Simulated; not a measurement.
The system is BW.

```
W B
1.0
     1.58091   -4.24112    0.00000
     1.58091    4.24112    0.00000
     0.00000    0.00000    3.09513
W B
2 2
Direct
  0.14461 0.85539 0.25000
  0.85539 0.14461 0.75000
  0.43898 0.56102 0.25000
  0.56102 0.43898 0.75000
```

The cell comes from a database or a generator and needn't be the stable form of this composition.

```yaml
Program: an electronic-structure code
Task: relaxation of cell and atoms
Functional: revPBE
Dispersion: D4
Potentials_or_basis: built-in PAW
Cutoff: "420 eV (not typed: the program's choice for these potentials)"
k_mesh: 9 × 9 × 9
Occupations: fermi-dirac, width 0.05 eV
Spin: no spin polarisation
```

At the start: volume 10.38 Å³/atom.

Task: How do energy, volume and symmetry change on relaxing?

Result: It ends after 5 steps and the volume is 10.16 Å³/atom (-2.1 %); space group Cmcm (No. 63, to 0.05 Å).

The path:
| step | energy change (eV) | largest force (eV/Å) | volume (Å³) |
| --- | --- | --- | --- |
| 1 | 0.0000 | 0.0816 | 41.50 |
| 2 | -0.0216 | 0.0100 | 40.68 |
| 3 | -0.0217 | 0.0086 | 40.63 |
| 4 | -0.0217 | 0.0029 | 40.64 |
| 5 | -0.0209 | 0.0032 | 40.64 |

Final structure:
```xyz
4
Lattice="1.5696 -4.2101 0.0000 1.5696 4.2101 0.0000 0.0000 0.0000 3.0745" Properties=species:S:1:pos:R:3 pbc="T T T"
W     1.5696    2.9910    0.7686
W     1.5696   -2.9910    2.3059
B     1.5696    0.5206    0.7686
B     1.5696   -0.5206    2.3059
```

Caveat: the plane-wave basis is chosen anew once the cell has moved, so the energies of steps on either side of that aren't comparable; pairwise dispersion overbinds metals, which lowers pressure and volume; the PAW data sets come from PBE, with cores solved anew for the run's functional, which leaves a small shift of forces and pressure.

A run of the revPBE+D4 cell relaxation behind this (4 atoms in its input) took 29 s of wall time on one thread of Intel Xeon at 2.3 GHz, with a peak memory of 0.43 GiB. The command was `dft run input.yaml --threads 1 --pin off --max-ram 3584MiB --backend cpu --events-out ev --progress --plain --runs-dir out`. The host was shared, so the time is rough. The program was a development build.
